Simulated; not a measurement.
Density of states of FeNi (P4/mmm, a = 2.514 Å, b = 2.514 Å, c = 3.580 Å, α = 90.00°, β = 90.00°, γ = 90.00°), in states per eV and primitive cell, averaged over bins of 0.5 eV. Method: DFT PBE, scalar-relativistic, plane waves, PAW.

Plane waves to 420 eV, a k mesh through Γ of 16×16×12 on the computed 2-atom cell and Gaussian smearing (0.10 eV); collinear spin from starting moments 2.93 0.75 μB.

The cell is relaxed at this level. The states (both spins) are summed by tetrahedra on a 24×24×18 mesh at the self-consistent density. Energies are bin centres; the table starts no lower than −8 eV and ends at 6 eV, or lower where the solved bands end.

It is a metal at this level.

```csv
E − E_F (eV),total,Fe 3d down,Ni 3d down,Ni 3d up,Fe 3d up,Ni 4s up,Fe 4s up,Ni 4s down
-7.80,0.15,0.00,0.00,0.00,0.00,0.04,0.04,0.03
-7.30,0.19,0.00,0.00,0.00,0.00,0.05,0.05,0.05
-6.80,0.24,0.00,0.00,0.00,0.01,0.06,0.06,0.06
-6.30,0.30,0.00,0.01,0.01,0.01,0.07,0.07,0.07
-5.80,0.38,0.01,0.01,0.02,0.03,0.09,0.08,0.08
-5.30,0.65,0.02,0.02,0.07,0.15,0.13,0.10,0.09
-4.80,1.30,0.04,0.04,0.27,0.48,0.14,0.12,0.10
-4.30,2.02,0.09,0.13,0.59,0.78,0.05,0.11,0.13
-3.80,2.71,0.21,0.40,0.75,1.00,0.02,0.04,0.11
-3.30,2.82,0.31,0.64,0.68,0.90,0.02,0.01,0.08
-2.80,4.23,0.44,1.13,1.22,1.16,0.04,0.05,0.03
-2.30,4.53,0.33,1.18,1.46,1.28,0.04,0.04,0.02
-1.80,4.25,0.42,1.31,1.18,1.09,0.03,0.03,0.03
-1.30,4.73,0.63,1.55,1.36,0.95,0.02,0.02,0.04
-0.80,5.02,0.76,1.11,1.63,1.27,0.02,0.02,0.02
-0.30,2.21,0.76,0.55,0.28,0.43,0.04,0.04,0.01
0.20,1.18,0.50,0.32,0.10,0.09,0.05,0.05,0.01
0.70,2.28,1.24,0.67,0.08,0.06,0.06,0.05,0.01
1.20,2.11,1.50,0.28,0.05,0.05,0.05,0.05,0.02
1.70,2.18,1.49,0.29,0.04,0.05,0.05,0.06,0.05
2.20,0.88,0.41,0.07,0.03,0.04,0.05,0.06,0.05
2.70,0.57,0.13,0.04,0.02,0.03,0.04,0.05,0.04
3.20,0.53,0.11,0.03,0.02,0.02,0.04,0.04,0.03
3.70,0.57,0.13,0.02,0.01,0.01,0.03,0.03,0.04
4.20,0.48,0.08,0.02,0.01,0.01,0.02,0.03,0.03
4.70,0.40,0.05,0.02,0.01,0.01,0.02,0.02,0.03
5.20,0.34,0.03,0.01,0.01,0.01,0.01,0.01,0.02
5.70,0.31,0.02,0.01,0.01,0.01,0.03,0.01,0.01
```

The columns after the total are the main Löwdin projections on the occupied valence shells of the potentials; 1 other is left out. The rest of the total lies in those, in shells that are empty in the free atom, which aren't projected, and between the atoms.

Only parallel moments were tried here.

Only this magnetic start was tried.

Run times: 3 timed runs behind this took 17 to 61 s of wall time each, on one thread of Arm Neoverse V1 (where recorded). Launch command of the longest: `dft run input.yaml --threads 1 --pin off --max-ram 2560MiB --backend cpu --events-out ev --progress --plain --runs-dir out`. Some hosts were shared with other jobs. The program was a development build.
